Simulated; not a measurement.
Co3Mo:

```
Mo Co
1.0
     3.56267    0.00000    0.00000
     0.00000    3.56267    0.00000
     0.00000    0.00000    3.56267
Mo Co
1 3
Direct
  0.00000 0.00000 0.00000
  0.00000 0.50000 0.50000
  0.50000 0.00000 0.50000
  0.50000 0.50000 0.00000
```

The cell comes from a database or a generator and needn't be the stable form of this composition.

Base run:

```yaml
Program: an electronic-structure code
Functional: PBEsol
Potentials_or_basis: built-in PAW
Cutoff: "420 eV (not typed: the program's choice for these potentials)"
k_mesh: 6 × 6 × 6
Occupations: fermi-dirac, width 0.05 eV
Spin: collinear spin, ferromagnetic start
Starting_moments: "[2.0, 4.0, 4.0, 4.0] μB"
Fixed_moment: 14 μB
```

Its results: pressure 97.2 GPa; site moments Mo +2.79; Co +3.10 μB.

Question: The run is repeated on the same cell with these changes: fixed moment from 14 μB to 7 μB; moments at the start from [2.0, 4.0, 4.0, 4.0] to [1.0, 2.0, 2.0, 2.0]. What comes out?

Answer: Pressure 22.8 GPa; site moments Mo +0.82; Co +1.96 μB.

Caveats: the total moment is fixed, so each spin has its own Fermi level; the PAW data sets come from PBE, with cores solved anew for the run's functional, which leaves a small shift of forces and pressure; the thresholds are loose for stress; the pressure on the cell as given is tens of GPa (some runs).

Cost: of two timed runs behind this (PBEsol single point; inputs of 4 atoms), the shorter took 3 s of wall time and the longer 3.8 s, on 2 threads of Arm Neoverse V1. Launch command: `dft run input.yaml --threads 2 --pin off --max-ram 5632MiB --backend cpu --events-out ev --progress --plain --runs-dir out`. The hosts were shared, and the program was a development build.
